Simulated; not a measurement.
# Notes on a calculation: MgCu2-type SrIr₂

**What was measured.** From “Strong-coupling superconductivity of SrIr2 and SrRh2: Phonon engineering of metallic Ir and Rh”, 2021, arxiv:2108.03692, for a powder of SrIr2 at 300 K: lattice constant a 7.7932 ± 0.0001 Å.

The results are compared with them further down.

Level of theory: DFT, r²SCAN, scalar-relativistic, no spin polarisation; plane waves to 500 eV with PAW datasets, Γ-centred 6×6×6 mesh, 0.05 eV Gaussian smearing; PAW files: the program's generated set soft_2.

The compound is reported in the structure type of the start.

The first cell:

```yaml
crystal:
  lattice:
    - [0.00000, 3.93754, 3.93754]
    - [3.93754, 0.00000, 3.93754]
    - [3.93754, 3.93754, 0.00000]
  atoms:
    - { symbol: Sr, position: [0.75000, 0.75000, 0.75000] }
    - { symbol: Sr, position: [0.50000, 0.50000, 0.50000] }
    - { symbol: Ir, position: [0.12500, 0.12500, 0.12500] }
    - { symbol: Ir, position: [0.62500, 0.12500, 0.12500] }
    - { symbol: Ir, position: [0.12500, 0.62500, 0.12500] }
    - { symbol: Ir, position: [0.12500, 0.12500, 0.62500] }
```

The first steps of the search for zero pressure:

```csv
run,level,k-mesh,kind,V (Å³/atom),P (GPa),gap on the mesh (eV)
1,"PBE, 420 eV",4×4×4,fixed cell,20.35,-6.6,metal
```

Problem. At which volume does r²SCAN reach zero pressure?

Solution. About 19.0 Å³/atom, about 7 % under the start.

The steps that followed:

```csv
run,level,k-mesh,kind,V (Å³/atom),P (GPa),E − E(final) (meV/atom),gap on the mesh (eV)
2,"PBE, 420 eV",4×4×4,fixed cell,19.46,-0.7,–,metal
3,"PBE, 420 eV",4×4×4,fixed cell,19.36,0.0,–,metal
4,r²SCAN,6×6×6,fixed cell,19.36,-3.0,3.6,metal
5,r²SCAN,6×6×6,fixed cell,18.97,0.1,0.0,metal
```

Cell and atoms are those of this level's equilibrium.

The final structure (symmetry read at 0.01 Å). It takes space group Fd-3m (No. 227, cubic). Conventional cell: a = 7.694 Å, b = 7.694 Å, c = 7.694 Å, α = 90.00°, β = 90.00°, γ = 90.00°. Sr (site symmetry -43m) has 12 Ir at 3.19 Å and 4 Sr at 3.33 Å as nearest neighbours. Around Ir (site symmetry -3m) lie 6 Ir at 2.72 Å. (Neighbours are counted to 15 % beyond the shortest distance.)

```csv
atom,site,symmetry,x,y,z
Sr,8a,-43m,0.2500,0.2500,0.2500
Ir,16d,.-3m,0.1250,0.6250,0.1250
```

- At the final geometry the gap, band path included, is zero (metallic).
- The equation of state gives B0 = 161 GPa and B0′ = 4.8.
- Against the elements' standard states, run alike and uncorrected, the formation energy is -0.33 eV/atom.

**Against experiment.** Measured lattice constant a of SrIr2: 7.7932 Å (300 K; powder; “Strong-coupling superconductivity of SrIr2 and SrRh2: Phonon engineering of metallic Ir and Rh”, 2021, arxiv:2108.03692). This calculation gives 7.694 Å (-1.3 %). The calculation is for a static lattice, without zero-point motion or thermal expansion.

No spin–orbit coupling, a notable omission for heavy elements.

Wall times with 6 atoms in the input, where recorded: PBE single point (3 runs), 0.59 to 0.66 s each; r2SCAN single point (8 runs), 2.1 to 19 s each. They ran on 4 threads of Intel Xeon Platinum 8488C (Sapphire Rapids). Launch command: `dft run input.yaml --threads 4 --pin off --max-ram 7168MiB --backend cpu --events-out ev --progress --plain --runs-dir out`. This isn't a like-for-like benchmark. The hosts were shared with other jobs. The program was a development build.
